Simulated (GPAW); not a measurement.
SiO2:

```
Si O
1.0
     5.06052    0.00000    0.00000
    -2.53026    4.38254    0.00000
     0.00000    0.00000    5.54135
Si O
3 6
Direct
  0.50000 0.00000 0.00000
  0.50000 0.50000 0.66667
  0.00000 0.50000 0.33333
  0.20861 0.79139 0.16667
  0.20861 0.41721 0.50000
  0.41721 0.20861 0.83333
  0.79139 0.20861 0.16667
  0.79139 0.58279 0.50000
  0.58279 0.79139 0.83333
```

The cell comes from a database or a generator and needn't be the stable form of this composition.

Base run:

- Program: GPAW 26.7.0
- Functional: r2SCAN
- Potentials or basis: GPAW PAW data sets (gpaw-data 1.2.1)
- Cutoff: 800 eV
- Basis: pw
- k mesh: 4 × 4 × 3
- Occupations: fermi-dirac, width 0.05 eV
- Spin: no spin polarisation

Its results: band gap on the k mesh 6.36 eV, indirect (least direct gap 6.56 eV); pressure 3.3 GPa; largest force 0.209 eV/Å.

The run is repeated on the same cell with these changes: functional from r2SCAN to LDA; potentials or basis from GPAW PAW data sets (gpaw-data 1.2.1) to the program's PAW data sets (release 1.2.1) made for this functional. What comes out?

Band gap on the k mesh 5.49 eV, indirect (least direct gap 5.68 eV); pressure 1.9 GPa; largest force 0.183 eV/Å.

Caveats: the PAW data sets were made with another functional, which shifts forces and pressure a little (some runs).

Not every run made on this cell is shown here.

Wall times with 9 atoms in the input: LDA band structure, 9.6 min on one thread of Arm Neoverse V1; r2SCAN band structure, 19 min on one thread of Arm Neoverse V2. This isn't a like-for-like benchmark. The hosts were shared with other jobs.
